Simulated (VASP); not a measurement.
Crystal: AlGaN2.

```
Ga Al N
1.0
     3.14528    0.00000    0.00000
    -1.57264    2.72389    0.00000
     0.00000    0.00000    5.09689
Ga Al N
1 1 2
Direct
  0.66667 0.33333 0.49717
  0.00000 0.00000 0.99926
  0.00000 0.00000 0.62816
  0.66667 0.33333 0.11180
```

The cell comes from a database or a generator and needn't be the stable form of this composition.

* Program: VASP 6.6.1
* Task: relaxation of cell and atoms
* Functional: LDA
* Potentials or basis: VASP PAW LDA potentials, release 64 (Ga_d, Al, N)
* Cutoff: 600 eV
* k mesh: 8 × 8 × 4
* Occupations: gaussian, width 0.02 eV
* Spin: no spin polarisation

At the start: pressure -4.3 GPa; volume 10.92 Å³/atom.

Question: How do energy, volume and symmetry change on relaxing?

Answer: Over 6 steps the energy falls by 3.4 meV/atom and the volume is 10.68 Å³/atom (-2.2 %); space group P3m1 (No. 156, to 0.05 Å).

The path:
| step | energy change (eV) | largest force (eV/Å) | pressure (GPa) | volume (Å³) |
| --- | --- | --- | --- | --- |
| 1 | 0.0000 | 0.1535 | -4.29 | 43.67 |
| 2 | -0.0010 | 0.0686 | 4.57 | 41.84 |
| 3 | -0.0134 | 0.0493 | 0.04 | 42.72 |
| 4 | -0.0134 | 0.0478 | 0.15 | 42.70 |
| 5 | -0.0135 | 0.0146 | 0.07 | 42.71 |
| 6 | -0.0135 | 0.0067 | 0.09 | 42.71 |

Final structure:
```
Ga Al N
1.0
     3.12235    0.00000    0.00000
    -1.56117    2.70403    0.00000
     0.00000    0.00000    5.05902
Ga Al N
1 1 2
Direct
  0.66667 0.33333 0.49712
  0.00000 0.00000 0.99947
  0.00000 0.00000 0.62707
  0.66667 0.33333 0.11275
```

The LDA cell relaxation behind this (4 atoms in its input) needed 64 s of wall time on 2 MPI ranks of Intel Xeon Platinum 8259CL (Skylake/Cascade Lake). Command: `mpirun -np 2 vasp_std > vasp.out`. The host was shared with other jobs, which can slow a run.
